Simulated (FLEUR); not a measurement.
# MnPt (P4/mmm) in FLEUR: further runs

One crystal, MnPt, is run at these levels: PBEsol; tasks: band structure.

Program: FLEUR MaX-R8.1 (later development tree). These are calculated values, not measurements. Logs are shortened: lines on timing, memory, paths and dates and some standing lists are left out, and cuts for length are marked.

**1. The crystal as given**

Symmetry: P4/mmm, No. 123, tetragonal system. Conventional cell: a = 2.830 Å, b = 2.830 Å, c = 3.660 Å, α = 90.00°, β = 90.00°, γ = 90.00°. Around Pt (site symmetry 4/mmm) lie 8 Mn at 2.71 Å and 4 Pt at 2.83 Å. Around Mn (site symmetry 4/mmm) lie 8 Pt at 2.71 Å and 4 Mn at 2.83 Å.

**2. Band structure, PBEsol, collinear spin, ferromagnetic start**

Input file inp.xml:

```xml
<?xml version="1.0" encoding="UTF-8" standalone="no"?>
<fleurInput fleurInputVersion="0.39">
   <comment>
      MnPt                                                                                                
   </comment>
   <calculationSetup>
      <cutoffs Kmax="4.73" Gmax="14.7" GmaxXC="14.7" numbands="0"/>
      <scfLoop itmax="60" minDistance="0.00001" maxIterBroyd="15" imix="Anderson" alpha="0.05" precondParam="0.0" spinf="2.0" sdNocoIR="T"/>
      <coreElectrons ctail="T" frcor="F" kcrel="0" coretail_lmax="0"/>
      <xcFunctional name="PBEs" relativisticCorrections="F"/>
      <magnetism jspins="2"/>
      <soc l_soc="F" theta="0.0" phi="0.0" spav="F"/>
      <expertModes spex="0" secvar="F"/>
      <geometryOptimization l_f="F" forcealpha="1.0" forcemix="BFGS" epsdisp="0.00001" epsforce="0.00001"/>
      <ldaU l_linMix="F" mixParam="0.05" spinf="1.0"/>
   </calculationSetup>
   <cell>
      <bzIntegration valenceElectrons="33.0" mode="hist" fermiSmearingEnergy="0.00183747">
         <kPointListSelection listName="default-1"/>
         <!-- k-points included here -->
         <xi:include xmlns:xi="http://www.w3.org/2001/XInclude" href="kpts.xml"> </xi:include>
      </bzIntegration>
      <!-- symmetry operations included here -->
      <xi:include xmlns:xi="http://www.w3.org/2001/XInclude" href="sym.xml"> </xi:include>
      <bulkLattice scale="1.0">
         <bravaisMatrix>
            <row-1>    5.3479249326179996     0.0000000000000000     0.0000000000000000</row-1>
[... 33 lines left out ...]
         <lo type="SCLO" l="0" n="3" eDeriv="0"/>
         <lo type="SCLO" l="1" n="3" eDeriv="0"/>
         <lo type="SCLO" l="1" n="3" eDeriv="1"/>
         <lo type="SCLO" l="2" n="3" eDeriv="2"/>
         <lo type="SCLO" l="3" n="4" eDeriv="2"/>
      </species>
   </atomSpecies>
   <atomGroups>
      <atomGroup species="Platinum (Pt)">
         <relPos label="                   1">1.000/2.000 1.000/2.000 1.000/2.000</relPos>
         <force calculate="T" relaxXYZ="TTT"/>
      </atomGroup>
      <atomGroup species="Manganese 4.000">
         <relPos label="                   2">.0000000000 .0000000000 .0000000000</relPos>
         <force calculate="T" relaxXYZ="TTT"/>
      </atomGroup>
   </atomGroups>
   <output dos="F" band="F" slice="F">
      <checks vchk="F" cdinf="F"/>
      <bandDOS minEnergy="-.5*Htr" maxEnergy="0.5*Htr" sigma="0.015" storeEVData="T"/>
      <vacuumDOS vacdos="F" integ="F" star="F" nstars="0" locx1="0.0" locy1="0.0" locx2="0.0" locy2="0.0" nstm="0" tworkf="0.0"/>
      <unfoldingBand unfoldBand="F" supercellX="1" supercellY="1" supercellZ="1"/>
      <plotting iplot="0" polar="F">
         <plot TwoD="T" vec1="  1.0  0.0  0.0" vec2="  0.0  1.0  0.0" vec3="  0.0  0.0  1.0" zero="  0.0  0.0  0.0" file="plot"/>
      </plotting>
      <chargeDensitySlicing numkpt="0" minEigenval="0.0" maxEigenval="0.0" nnne="0" pallst="F"/>
      <specialOutput eonly="F"/>
      <moessbauerParams electricFieldGradient="T" isomerShift="T" coreHyperfine="T" valenceHyperfine="T"/>
      <magneticCircularDichroism mcd="F" energyLo="-10.0" energyUp="0.0"/>
   </output>
  <!-- We include the file relax.xml here to enable relaxations (see documentation) -->
  <xi:include xmlns:xi="http://www.w3.org/2001/XInclude" href="relax.xml"> <xi:fallback/> </xi:include>
</fleurInput>
```

Input file crystal.txt:

```
MnPt
&input cartesian=F /
2.8300000000  0.0000000000  0.0000000000
0.0000000000  2.8300000000  0.0000000000
0.0000000000  0.0000000000  3.6600000000
1.8897261246
1.0 1.0 1.0

2
78 0.5000000000  0.5000000000  0.5000000000
25 0.0000000000  0.0000000000  0.0000000000 : 4.000

&kpt div1=9 div2=9 div3=7 gamma=T /
```

Input file inp.xml (bands):

```
<?xml version="1.0" encoding="UTF-8" standalone="no"?>
<fleurInput fleurInputVersion="0.39">
   <comment>
      MnPt                                                                                                
   </comment>
   <calculationSetup>
      <cutoffs Kmax="4.73" Gmax="14.7" GmaxXC="14.7" numbands="0"/>
      <scfLoop itmax="60" minDistance="0.00001" maxIterBroyd="15" imix="Anderson" alpha="0.05" precondParam="0.0" spinf="2.0" sdNocoIR="T"/>
      <coreElectrons ctail="T" frcor="F" kcrel="0" coretail_lmax="0"/>
      <xcFunctional name="PBEs" relativisticCorrections="F"/>
      <magnetism jspins="2"/>
      <soc l_soc="F" theta="0.0" phi="0.0" spav="F"/>
      <expertModes spex="0" secvar="F"/>
      <geometryOptimization l_f="F" forcealpha="1.0" forcemix="BFGS" epsdisp="0.00001" epsforce="0.00001"/>
      <ldaU l_linMix="F" mixParam="0.05" spinf="1.0"/>
   </calculationSetup>
   <cell>
      <bzIntegration valenceElectrons="33.0" mode="hist" fermiSmearingEnergy="0.00183747">
         <kPointListSelection listName="path-1"/>
         <!-- k-points included here -->
         <xi:include xmlns:xi="http://www.w3.org/2001/XInclude" href="kpts.xml"> </xi:include>
      </bzIntegration>
      <!-- symmetry operations included here -->
      <xi:include xmlns:xi="http://www.w3.org/2001/XInclude" href="sym.xml"> </xi:include>
      <bulkLattice scale="1.0">
         <bravaisMatrix>
            <row-1>    5.3479249326179996     0.0000000000000000     0.0000000000000000</row-1>
[... 34 lines left out ...]
         <lo type="SCLO" l="1" n="3" eDeriv="0"/>
         <lo type="SCLO" l="1" n="3" eDeriv="1"/>
         <lo type="SCLO" l="2" n="3" eDeriv="2"/>
         <lo type="SCLO" l="3" n="4" eDeriv="2"/>
      </species>
   </atomSpecies>
   <atomGroups>
      <atomGroup species="Platinum (Pt)">
         <relPos label="                   1">1.000/2.000 1.000/2.000 1.000/2.000</relPos>
         <force calculate="T" relaxXYZ="TTT"/>
      </atomGroup>
      <atomGroup species="Manganese 4.000">
         <relPos label="                   2">.0000000000 .0000000000 .0000000000</relPos>
         <force calculate="T" relaxXYZ="TTT"/>
      </atomGroup>
   </atomGroups>
   <output dos="F" band="T" slice="F">
      <checks vchk="F" cdinf="F"/>
      <bandDOS minEnergy="-.5*Htr" maxEnergy="0.5*Htr" sigma="0.015" storeEVData="T"/>
      <vacuumDOS vacdos="F" integ="F" star="F" nstars="0" locx1="0.0" locy1="0.0" locx2="0.0" locy2="0.0" nstm="0" tworkf="0.0"/>
      <unfoldingBand unfoldBand="F" supercellX="1" supercellY="1" supercellZ="1"/>
      <plotting iplot="0" polar="F">
         <plot TwoD="T" vec1="  1.0  0.0  0.0" vec2="  0.0  1.0  0.0" vec3="  0.0  0.0  1.0" zero="  0.0  0.0  0.0" file="plot"/>
      </plotting>
      <chargeDensitySlicing numkpt="0" minEigenval="0.0" maxEigenval="0.0" nnne="0" pallst="F"/>
      <specialOutput eonly="F"/>
      <moessbauerParams electricFieldGradient="T" isomerShift="T" coreHyperfine="T" valenceHyperfine="T"/>
      <magneticCircularDichroism mcd="F" energyLo="-10.0" energyUp="0.0"/>
   </output>
  <!-- We include the file relax.xml here to enable relaxations (see documentation) -->
  <xi:include xmlns:xi="http://www.w3.org/2001/XInclude" href="relax.xml"> <xi:fallback/> </xi:include>
</fleurInput>
```

Potentials or basis: all-electron, FLAPW.

Started as:

```sh
inpgen -f crystal.txt -profile fastHighL
# inp.xml edited to the form shown
fleur_MPI
fleur_MPI   # second run, on inp.xml (bands)
```

What it wrote:

```text
Welcome to FLEUR        (www.flapw.de)
      MaX-Release 8.1          (www.max-centre.eu)

 ========== k-point set info ==========
 Selected k-point list: default-1
 k-point list type: mesh
 9 x 9 x 7
 Number of k points: 60

 ------------Calculation Setup---------------------------
 Number of MPI-tasks      :            1
 Number of PE/node        :            1
 Number of OMP-threads    :            1
 Most efficient MPI parallelization for:
           1           2           3           4           5           6          10          12          15          20          30          60
 Additional eigenvalue parallelization possible
 Number of basis functions:          435
 Approximate size of matrices (H+S) per k-point:         0.003 GB
 --------------------------------------------------------
 Iteration:     1   Distance:      26.23091984 me/bohr^3
 Iteration:     2   Distance:      15.92314040 me/bohr^3
 Iteration:     3   Distance:      10.32767829 me/bohr^3
 Iteration:     4   Distance:       6.90905368 me/bohr^3
 Iteration:     5   Distance:       4.34275313 me/bohr^3
 Iteration:     6   Distance:       3.90186066 me/bohr^3
 Iteration:     7   Distance:       1.32194486 me/bohr^3
 Iteration:     8   Distance:       0.99089630 me/bohr^3
 Iteration:     9   Distance:       0.35818314 me/bohr^3
 Iteration:    10   Distance:       0.21990257 me/bohr^3
[... 5 lines left out ...]
 Iteration:    16   Distance:       0.00466193 me/bohr^3
 Iteration:    17   Distance:       0.00414706 me/bohr^3
 Iteration:    18   Distance:       0.00178051 me/bohr^3
 Iteration:    19   Distance:       0.00076051 me/bohr^3
 Iteration:    20   Distance:       0.00038433 me/bohr^3
 Iteration:    21   Distance:       0.00018916 me/bohr^3
 Iteration:    22   Distance:       0.00011491 me/bohr^3
 Iteration:    23   Distance:       0.00002622 me/bohr^3
 Iteration:    24   Distance:       0.00002301 me/bohr^3
 Iteration:    25   Distance:       0.00000616 me/bohr^3

 ********************************************************************
 Run finished successfully
 Stop message:
   all done
 ********************************************************************
```

Wall time 3.5 min (1 thread of Arm Neoverse V1, shared host); peak memory 0.1 GiB.

Results:

```
Free energy                                           : -533320.1951 eV
Band gap along the path                               : none (metal or under the smearing width)
Net moment                                            : 4.14 μB per cell
Site moments                                          : Pt +0.35; Mn +3.57 μB
Valence electrons inside the program's atomic spheres : Pt 16.49; Mn 13.00 (radii Pt 2.48, Mn 2.07 bohr)
```

Levels at the corners of the path, in eV from the Fermi level:
Spin up:
```csv
point,band 16,band 17,band 18,band 19,band 20,band 21
Γ,-1.31,-0.41,-0.08,-0.08,2.83,10.25
X,-2.10,-1.77,-1.63,0.26,1.36,10.77
M,0.06,0.06,0.09,0.99,0.99,6.56
Γ,-1.31,-0.41,-0.08,-0.08,2.83,10.25
Z,-1.89,-1.86,-1.86,-1.37,-1.08,14.82
R,-0.79,-0.56,-0.40,-0.30,-0.19,4.32
A,-1.67,-0.90,0.10,6.67,6.67,6.96
Z,-1.89,-1.86,-1.86,-1.37,-1.08,14.82
X,-2.10,-1.77,-1.63,0.26,1.36,10.77
R,-0.79,-0.56,-0.40,-0.30,-0.19,4.32
M,0.06,0.06,0.09,0.99,0.99,6.56
A,-1.67,-0.90,0.10,6.67,6.67,6.96
```
Spin down:
```
point  band 11  band 12  band 13  band 14  band 15  band 16  band 17  band 18  band 19  band 20
    Γ    -5.34    -2.32    -2.32    -1.05     0.44     1.64     2.53     2.64     2.64     3.31
    X    -4.08    -3.18    -2.47    -1.55    -0.22     0.08     1.25     1.73     1.77     3.67
    M    -4.55    -4.55     0.46     1.45     1.49     1.49     2.72     2.75     2.75     3.05
    Γ    -5.34    -2.32    -2.32    -1.05     0.44     1.64     2.53     2.64     2.64     3.31
    Z    -4.66    -2.13    -2.07    -2.07    -0.87    -0.33     1.39     1.39     1.49     2.26
    R    -2.89    -2.40    -2.32    -0.27    -0.27     0.80     0.90     2.45     2.59     2.75
    A    -4.42    -1.45    -1.43    -0.77    -0.77     0.47     2.06     3.05     7.10     7.81
    Z    -4.66    -2.13    -2.07    -2.07    -0.87    -0.33     1.39     1.39     1.49     2.26
    X    -4.08    -3.18    -2.47    -1.55    -0.22     0.08     1.25     1.73     1.77     3.67
    R    -2.89    -2.40    -2.32    -0.27    -0.27     0.80     0.90     2.45     2.59     2.75
    M    -4.55    -4.55     0.46     1.45     1.49     1.49     2.72     2.75     2.75     3.05
    A    -4.42    -1.45    -1.43    -0.77    -0.77     0.47     2.06     3.05     7.10     7.81
```

Core levels (eV from the Fermi level):
```csv
atom,levels
1 Pt,"1s1/2 -78284.6, 2s1/2 -13739.8, 2p1/2 -13168.1, 2p3/2 -11439.8, 3s1/2 -3224.7, 3p1/2 -2968.3, 3p3/2 -2588.4, 4s1/2 -690.3, 3d3/2 -2161.8, 3d5/2 -2079.9, 4p1/2 -581.6, 4p3/2 -491.0, 4d3/2 -313.1, 4d5/2 -296.3, 4f5/2 -69.0, 4f7/2 -65.5"
2 Mn,"1s1/2 -6414.4, 2s1/2 -736.7, 2p1/2 -630.1, 2p3/2 -619.7"
```

Caveat: spin-orbit coupling is left out, which moves the levels of the heavy elements.

**3. Band structure, PBEsol, collinear spin, ferromagnetic start, spin-orbit coupling**

Changes to inp.xml since step 2:

```diff
@@ -6,3 +6,3 @@
    <calculationSetup>
-      <cutoffs Kmax="4.73" Gmax="14.7" GmaxXC="14.7" numbands="0"/>
+      <cutoffs Kmax="4.73" Gmax="14.7" GmaxXC="14.7" numbands="all"/>
       <scfLoop itmax="60" minDistance="0.00001" maxIterBroyd="15" imix="Anderson" alpha="0.05" precondParam="0.0" spinf="2.0" sdNocoIR="T"/>
@@ -11,3 +11,3 @@
       <magnetism jspins="2"/>
-      <soc l_soc="F" theta="0.0" phi="0.0" spav="F"/>
+      <soc l_soc="T" theta="0.0" phi="0.0" spav="F"/>
       <expertModes spex="0" secvar="F"/>
```

crystal.txt, as its differences from that of step 2:

```diff
@@ -12,2 +12,3 @@
 
-&kpt div1=9 div2=9 div3=7 gamma=T /
+&soc 0.0 0.0 /
+&kpt div1=7 div2=7 div3=5 gamma=T /
```

Changes to inp.xml (bands) since step 2:

```diff
@@ -6,3 +6,3 @@
    <calculationSetup>
-      <cutoffs Kmax="4.73" Gmax="14.7" GmaxXC="14.7" numbands="0"/>
+      <cutoffs Kmax="4.73" Gmax="14.7" GmaxXC="14.7" numbands="all"/>
       <scfLoop itmax="60" minDistance="0.00001" maxIterBroyd="15" imix="Anderson" alpha="0.05" precondParam="0.0" spinf="2.0" sdNocoIR="T"/>
@@ -11,3 +11,3 @@
       <magnetism jspins="2"/>
-      <soc l_soc="F" theta="0.0" phi="0.0" spav="F"/>
+      <soc l_soc="T" theta="0.0" phi="0.0" spav="F"/>
       <expertModes spex="0" secvar="F"/>
```

Potentials or basis: all-electron, FLAPW.

Started as:

```sh
inpgen -f crystal.txt -profile fastHighL
# inp.xml edited to the form shown
fleur_MPI
fleur_MPI   # second run, on inp.xml (bands)
```

Run time: 42 min. Hardware: 1 thread of Arm Neoverse V1, shared host; peak memory 0.59 GiB.

Results (log left out):

| Quantity | Value |
| --- | --- |
| Free energy | -533322.3548 eV |
| Band gap along the path | none (metal or under the smearing width) |
| Net moment | 4.10 μB per cell |
| Site moments | Pt +0.33; Mn +3.55 μB |
| Valence electrons inside the program's atomic spheres | Pt 16.48; Mn 13.00 (radii Pt 2.48, Mn 2.07 bohr) |

Levels at the corners of the path, in eV from the Fermi level:
```csv
point,band 30,band 31,band 32,band 33,band 34,band 35,band 36,band 37
Γ,-1.08,-0.31,-0.22,0.20,0.55,1.70,2.57,2.58
X,-1.59,-1.57,-1.42,-0.21,0.13,0.36,1.29,1.43
M,0.16,0.65,0.66,1.13,1.38,1.55,1.93,2.72
Γ,-1.08,-0.31,-0.22,0.20,0.55,1.70,2.57,2.58
Z,-1.76,-1.74,-1.69,-1.27,-0.87,-0.72,-0.25,1.37
R,-0.74,-0.56,-0.07,-0.07,-0.06,0.00,0.87,0.93
A,-0.93,-0.82,-0.54,0.13,0.48,2.09,3.13,6.08
Z,-1.76,-1.74,-1.69,-1.27,-0.87,-0.72,-0.25,1.37
X,-1.59,-1.57,-1.42,-0.21,0.13,0.36,1.29,1.43
R,-0.74,-0.56,-0.07,-0.07,-0.06,0.00,0.87,0.93
M,0.16,0.65,0.66,1.13,1.38,1.55,1.93,2.72
A,-0.93,-0.82,-0.54,0.13,0.48,2.09,3.13,6.08
```

Orbital moments (μB): Pt +0.029; Mn +0.035

Core levels (eV from the Fermi level):
```tsv
atom	levels
1 Pt	1s1/2 -78284.7, 2s1/2 -13739.9, 2p1/2 -13168.1, 2p3/2 -11439.8, 3s1/2 -3224.7, 3p1/2 -2968.3, 3p3/2 -2588.4, 4s1/2 -690.3, 3d3/2 -2161.9, 3d5/2 -2080.0, 4p1/2 -581.6, 4p3/2 -491.1, 4d3/2 -313.2, 4d5/2 -296.3, 4f5/2 -69.0, 4f7/2 -65.5
2 Mn	1s1/2 -6414.4, 2s1/2 -736.7, 2p1/2 -630.1, 2p3/2 -619.7
```
